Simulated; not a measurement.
# HgSe (F-43m): notebook, part 2 of 2

Earlier steps stand in the parts before.

### 3 Relaxation of cell and atoms, revPBE

Contents of input.yaml:

```yaml
crystal:
  lattice:
    - [0.0, 3.039, 3.039]
    - [3.039, 0.0, 3.039]
    - [3.039, 3.039, 0.0]
  atoms:
    - { symbol: Hg, position: [0.0, 0.0, 0.0] }
    - { symbol: Se, position: [0.75, 0.75, 0.75] }
kpoints:
  mp_grid: { grid: [8, 8, 8] }
scf:
  occupations: { method: fermi_dirac, width: 0.05 }
hamiltonian:
  xc: revpbe
  pseudopotentials: { kind: all_electron, lapw: { basis_error: 0.001 } }
output:
  forces: true
  stress: true
relax:
  f_tol: 0.005
  max_steps: 60
  cell: {}
```

Potentials or basis: all-electron LAPW, scalar-relativistic.

Run with:

```
> dft run input.yaml --threads 1 --pin off --max-ram 3072MiB --backend cpu --events-out ev --progress --plain --runs-dir out
```

Standard output:

```text
Warning: RAYON_NUM_THREADS=1 ignored (pool sized by the plan → 1); use --threads N
The last accepted step is kept in <dir> (removed where the run ends without a failure and the disk answers)
LAPW: plane waves up to 8.873 Å⁻¹, error target 1.0e-3 eV per atom; small_component_spin mean_spin; Se in spheres of 1.222 Å, 24 of its electrons in bands, Dirac shells []; Hg in spheres of 1.330 Å, 44 of its electrons in bands, Dirac shells [] (how accurate: hamiltonian.pseudopotentials.lapw.basis_error, Limitations)
Engine: dft, x86_64-unknown-linux-gnu
Pseudopotentials: kind: all_electron
Pseudopotential: Hg, LAPW, valence charge 44, lapw/all_electron/scalar/gaussian/Hg, Koelling and Harmon's equation, gaussian nucleus
Pseudopotential: Se, LAPW, valence charge 24, lapw/all_electron/scalar/gaussian/Se, Koelling and Harmon's equation, gaussian nucleus
Functional definition: revPBE
  parameter kappa = 1.245
  parameter beta = 0.06672455060314922
  exchange = pbe_x(kappa = kappa, mu = beta*pi^2/3)
  correlation = pbe_c(beta = beta)
Crystal: 2 atoms, lattice volume = 56.133 Å³
Basis set: ecut = 299.9668178330455 eV, 645 PW (Γ), exchange–correlation at level 2
Bands: 41, of which v1, the nominal top of the filled ones, is band 34 counted from 1 (33 counted from 0)
Symmetry: 24 space group operations
Space group: F-43m (ITA 216), of the structure as read, at distance tolerance 3.8e-5 Å
k-points: 29 of 512 (time reversal used)
Non-local potential: Hg, projectors of the file, none
Non-local potential: Se, projectors of the file, none
Initial density: superposition of atomic densities (chi_scale 0.1, normalization cell, long waves kept (reshape's long-wave potential 0.00 eV rms))
Initial wavefunctions: plane waves of lowest kinetic energy (no species holds an atomic orbital)
Functional: x = revpbe(κ = 1.245, μ = 0.2195149727645171), c = pbe(β = 0.06672455060314922)
iter 1 solved again at ethr=1.21e-3 eV; its pass at ethr=1.00e-1 eV (dr2=8.20e-1 eV) is discarded
SCF iter   1: F=—  HF=-599970.875426 eV  |F-HF|=—  |Δ(HF+E_count)|=         —  Δρ=2.69e-2  dr2=8.21e-1  ethr=1.21e-3  ⟨swp⟩=2.0  Hψ=7342  notcnv=0
preconditioner: auto → none  [insulator: Δε(μ)=0.757 eV  Ē_g=13.415 eV  σ=0.050 eV  W_gap=0.76  n_scr=14 (ndim 8)  ℏωp=21.0 eV  f_vac=0.332  D(μ)=0.06/eV (n_scr^D=0)  ε∞_Penn≈3.5]
iter 2 solved again at ethr=4.38e-5 eV; its pass at ethr=1.21e-3 eV (dr2=2.98e-2 eV) is discarded
SCF iter   2: F=—  HF=-599970.606035 eV  |F-HF|=—  |Δ(HF+E_count)|=   2.69e-1  Δρ=7.30e-3  dr2=2.98e-2  ethr=4.38e-5  ⟨swp⟩=2.0  Hψ=6147  notcnv=0
SCF iter   3: F=—  HF=-599970.563913 eV  |F-HF|=—  |Δ(HF+E_count)|=   4.21e-2  Δρ=4.29e-3  dr2=9.09e-3  ethr=4.38e-5  ⟨swp⟩=2.1  Hψ=3653  notcnv=0
SCF iter   4: F=—  HF=-599970.564818 eV  |F-HF|=—  |Δ(HF+E_count)|=         —  Δρ=1.27e-3  dr2=6.75e-4  ethr=1.34e-5  ⟨swp⟩=2.0  Hψ=3477  notcnv=0
the basis was enlarged: its passes take 46.0 KiB over the memory plan, 1 of 1 planned eigensolver slots
SCF iter   5: F=—  HF=-599970.565074 eV  |F-HF|=—  |Δ(HF+E_count)|=   2.56e-4  Δρ=1.83e-4  dr2=1.12e-5  ethr=9.93e-7  ⟨swp⟩=3.0  Hψ=3530  notcnv=0
SCF iter   6: F=—  HF=-599970.565093 eV  |F-HF|=—  |Δ(HF+E_count)|=   1.96e-5  Δρ=5.14e-5  dr2=1.49e-6  ethr=1.65e-8  ⟨swp⟩=3.0  Hψ=3580  notcnv=0
SCF iter   7: F=-599970.565098 eV  HF=-599970.565098 eV  |F-HF|=3.70e-7  |Δ(HF+E_count)|=   4.66e-6  Δρ=1.31e-5  dr2=8.47e-8  ethr=2.19e-9  ⟨swp⟩=3.0  Hψ=3691  notcnv=0
SCF 1 converged in 7 iterations: F = -599970.565098 eV  dr2 = 8.47e-8
relax step   1: F+E_penalty+E_count = -599970.56509849 eV  Δ(F+E_penalty+E_count) = +0.000e0 eV  max|allowed force component| = 1.573e-16 eV/Å  Δτ_max = 0.0000 Å  P = +6.194 GPa  Ω = 56.133 Å³  (7 SCF iters, accepted)
Crystal: 2 atoms, lattice volume = 64.970 Å³
Basis set: ecut = 272.1115590318948 eV, 645 PW (Γ), exchange–correlation at level 2
[... 13 lines left out ...]
Crystal: 2 atoms, lattice volume = 63.713 Å³
Basis set: ecut = 275.6790161113946 eV, 645 PW (Γ), exchange–correlation at level 2
iter 1 solved again at ethr=2.57e-8 eV; its pass at ethr=1.00e-1 eV (dr2=1.75e-5 eV) is discarded
SCF iter   1: F=—  HF=-599970.688365 eV  |F-HF|=—  |Δ(HF+E_count)|=         —  Δρ=1.19e-4  dr2=1.91e-5  ethr=2.57e-8  ⟨swp⟩=5.0  Hψ=6314  notcnv=0
preconditioner: auto → none  [insulator: Δε(μ)=0.565 eV  Ē_g=13.154 eV  σ=0.050 eV  W_gap=0.81  n_scr=14 (ndim 8)  ℏωp=19.7 eV  f_vac=0.370  D(μ)=0.07/eV (n_scr^D=0)  ε∞_Penn≈3.3]
SCF iter   2: F=—  HF=-599970.688362 eV  |F-HF|=—  |Δ(HF+E_count)|=   2.41e-6  Δρ=5.12e-5  dr2=2.20e-6  ethr=2.57e-8  ⟨swp⟩=2.0  Hψ=3454  notcnv=0
SCF iter   3: F=—  HF=-599970.688363 eV  |F-HF|=—  |Δ(HF+E_count)|=   4.19e-7  Δρ=2.61e-5  dr2=7.06e-7  ethr=3.23e-9  ⟨swp⟩=3.0  Hψ=3503  notcnv=0
iter 4 solved again at ethr=3.32e-11 eV; its pass at ethr=1.04e-9 eV (dr2=2.26e-8 eV) is discarded
SCF iter   4: F=-599970.688363 eV  HF=-599970.688363 eV  |F-HF|=1.14e-8  |Δ(HF+E_count)|=   3.83e-7  Δρ=5.79e-6  dr2=2.26e-8  ethr=3.32e-11  ⟨swp⟩=2.0  Hψ=5985  notcnv=0
SCF 3 converged in 4 iterations: F = -599970.688363 eV  dr2 = 2.26e-8
relax step   3: F+E_penalty+E_count = -599970.68836318 eV  Δ(F+E_penalty+E_count) = -4.359e-3 eV  max|allowed force component| = 1.596e-16 eV/Å  Δτ_max = 0.0000 Å  P = -0.209 GPa  Ω = 63.713 Å³  (4 SCF iters, accepted)
Crystal: 2 atoms, lattice volume = 63.335 Å³
Basis set: ecut = 276.7755376860191 eV, 645 PW (Γ), exchange–correlation at level 2
iter 1 solved again at ethr=2.42e-9 eV; its pass at ethr=1.00e-1 eV (dr2=1.64e-6 eV) is discarded
SCF iter   1: F=—  HF=-599970.688598 eV  |F-HF|=—  |Δ(HF+E_count)|=         —  Δρ=3.79e-5  dr2=1.75e-6  ethr=2.42e-9  ⟨swp⟩=5.2  Hψ=6288  notcnv=0
preconditioner: auto → none  [insulator: Δε(μ)=0.571 eV  Ē_g=13.183 eV  σ=0.050 eV  W_gap=0.80  n_scr=14 (ndim 8)  ℏωp=19.8 eV  f_vac=0.369  D(μ)=0.07/eV (n_scr^D=0)  ε∞_Penn≈3.3]
SCF iter   2: F=—  HF=-599970.688598 eV  |F-HF|=—  |Δ(HF+E_count)|=   6.87e-9  Δρ=1.79e-5  dr2=2.64e-7  ethr=2.42e-9  ⟨swp⟩=2.6  Hψ=3469  notcnv=0
SCF iter   3: F=-599970.688598 eV  HF=-599970.688598 eV  |F-HF|=1.62e-8  |Δ(HF+E_count)|=   1.96e-7  Δρ=8.38e-6  dr2=7.16e-8  ethr=3.88e-10  ⟨swp⟩=3.0  Hψ=3526  notcnv=0
SCF 4 converged in 3 iterations: F = -599970.688598 eV  dr2 = 7.16e-8
relax step   4: F+E_penalty+E_count = -599970.68859826 eV  Δ(F+E_penalty+E_count) = -2.351e-4 eV  max|allowed force component| = 1.318e-16 eV/Å  Δτ_max = 0.0000 Å  P = +0.012 GPa  Ω = 63.335 Å³  (3 SCF iters, accepted)
iter 1 solved again at ethr=1.05e-10 eV; its pass at ethr=1.00e-1 eV (dr2=7.16e-8 eV) is discarded
SCF iter   1: F=—  HF=-599970.688599 eV  |F-HF|=—  |Δ(HF+E_count)|=         —  Δρ=8.38e-6  dr2=7.16e-8  ethr=1.05e-10  ⟨swp⟩=4.0  Hψ=5812  notcnv=0
SCF iter   2: F=-599970.688599 eV  HF=-599970.688599 eV  |F-HF|=1.40e-8  |Δ(HF+E_count)|=   1.18e-7  Δρ=4.72e-6  dr2=1.82e-8  ethr=1.05e-10  ⟨swp⟩=3.0  Hψ=3524  notcnv=0
SCF 5 converged in 2 iterations: F = -599970.688599 eV  dr2 = 1.82e-8
relax step   5: F+E_penalty+E_count = -599970.68859890 eV  Δ(F+E_penalty+E_count) = -6.381e-7 eV  max|allowed force component| = 1.272e-16 eV/Å  Δτ_max = 0.0000 Å  P = +0.011 GPa  Ω = 63.335 Å³  stress off target by 1.14e-2 GPa  SCF on the basis re-selected at this cell (its energy is not comparable with the rows above)  (2 SCF iters)
basis re-selected at this cell: Δ(F+E_penalty+E_count) = -6.381e-7 eV, ΔP = -0.000 GPa vs the last step (what re-selecting the basis moved, after the strain that the cell walked since its last selection, with what the two solves' SCF thresholds leave and, on support functions, any second-order correction that the steps lacked; it is no measure of the basis error at this ecutwfc). This SCF's stress stands 1.14e-2 GPa from its target on what of the cell is left free (relax.cell.stress_tol is 5.00e-2 GPa) and its largest allowed force component is 1.27e-16 eV/Å (relax.f_tol is 5.00e-3 eV/Å): within both
SCF converged after 2 iterations
Free energy (F): -599970.688599 eV
Harris-Foulkes:  -599970.688599 eV  (|F-HF|=1.40e-8)
Internal energy: -599970.687895 eV  (E = F + TS)
E sigma→0 (E₀):  -599970.688247 eV
Entropy (-TS):   -0.000704 eV (-0.352 meV/atom)
Fermi energy:    8.559825 eV
--- Per-component energies (eV) ---
  E_band       = -6624.371648
  E_kinetic    = 678445.870124
  E_xc         = -12545.740056
  E_electrostatic = -1265870.817963  (all electrons and nuclei)
  E_smearing   = -0.000704  (= −TS)
  E_closure    = 0.000000  (closes the sum)
  E_atoms      = -599967.201613  (free atoms, spherical and without spin; not in F)
  Σ components = -599970.688599   (vs F -599970.688599, Δ=0.00e0)
  Basis errors (estimates in eV, not in F): energy 3.7e-4 per atom: plane waves 3.4e-4 (2.0e-4 summed), levels above the bands 3.9e-89, relativity 4.3e-8, radial functions 2.8e-5, core shells 2.4e-8; eigenvalues (radial functions only) 7.4e-7; not estimated: angular momenta, meshes, grids; target (lapw.basis_error) 1.0e-3; muffin-tin radii Se 1.273 Å, Hg 1.385 Å
--- Forces (eV/Å), atoms counted from 1 ---
  atom   1  Hg     0.00000000    -0.00000000    -0.00000000
  atom   2  Se    -0.00000000     0.00000000    -0.00000000
  max |Σ_I F_I| component: 5.09e-17 eV/Å
--- Stress (GPa, compression-positive) ---
        0.011373      -0.000000      -0.000000
       -0.000000       0.011373      -0.000000
       -0.000000      -0.000000       0.011373
  P = ⅓ Tr σ = 0.0114 GPa (0.114 kbar)
--- Relaxed structure (4 steps of the walk, 4 accepted, 1 SCFs on fresh bases) ---
  F+E_penalty+E_count = -599970.68859890 eV   max|allowed force component| = 1.272e-16 eV/Å   (the final SCF, on the basis selected at the relaxed cell)
  cell:  # Å, volume = 63.3345 Å³
    - [-3.974390185658559e-33, 3.1637594580512656, 3.1637594580512656]
    - [3.1637594580512656, -3.1081769400663096e-32, 3.1637594580512656]
    - [3.1637594580512656, 3.1637594580512656, -2.6495934571057027e-33]
  atoms:
    - { symbol: Hg, position: [1.7507013726126157e-33, -1.7454202221673285e-33, 5.545207967551283e-35] }
    - { symbol: Se, position: [0.75, 0.75, 0.75] }
```

It took 1.7 min on 1 thread of Intel Xeon at 2.50GHz (Skylake/Cascade Lake), shared host; peak memory 0.38 GiB.

Results:

| Item | Value |
| --- | --- |
| Free energy | -599970.6886 eV |
| Relaxed volume | 31.67 Å³/atom |
| Relaxed cell | a = 4.474 Å, b = 4.474 Å, c = 4.474 Å, α = 60.00°, β = 60.00°, γ = 60.00° |
| Space group after relaxing (to 0.05 Å) | F-43m (No. 216) |
| Energy gained by relaxing | 61.8 meV/atom |
| Ionic steps | 5 |
| Pressure after relaxing | 0.0 GPa |

Step by step:
```csv
step,energy change (eV),largest force (eV/Å),volume (Å³)
1,0.0000,0.0000,56.13
2,-0.1189,0.0000,64.97
3,-0.1233,0.0000,63.71
4,-0.1235,0.0000,63.33
5,-0.1235,0.0000,63.33
```

Final structure:
```
CELL_PARAMETERS angstrom
0.00000 3.16376 3.16376
3.16376 0.00000 3.16376
3.16376 3.16376 0.00000
ATOMIC_POSITIONS crystal
Hg 0.00000 0.00000 0.00000
Se 0.75000 0.75000 0.75000
```

Caveat: the volume moved by +13 % from the deposited cell, more than functionals usually miss.
